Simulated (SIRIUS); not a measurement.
MgTe:

```
CELL_PARAMETERS angstrom
0.00000 2.97240 2.97240
2.97240 0.00000 2.97240
2.97240 2.97240 0.00000
ATOMIC_POSITIONS crystal
Te 0.50000 0.50000 0.50000
Mg 0.00000 0.00000 0.00000
```

The cell comes from a database or a generator and needn't be the stable form of this composition.

Base run:

```yaml
Program: SIRIUS 7.12.0
Functional: PBEsol
Potentials_or_basis: all-electron FP-LAPW
Cutoff: 158 eV
Basis: apw+lo standard
k_mesh: 8 × 8 × 8
Occupations: fermi-dirac, width 0.05 eV
Spin: no spin polarisation
```

Its results: band gap on the k mesh 0.44 eV, indirect (least direct gap 2.12 eV).

Q: The run is repeated on the same cell with these changes: functional from PBEsol to LDA. What comes out?

A: Band gap on the k mesh 0.36 eV, indirect (least direct gap 2.01 eV).

Caveats: spin-orbit coupling is left out, which moves the levels of the heavy elements.

Wall-clock times with 2 atoms in the input: LDA band structure, 54 s; PBEsol band structure, 59 s. They ran on one thread of Arm Neoverse V2. This isn't a like-for-like benchmark. The hosts were shared with other jobs, which can slow a run.
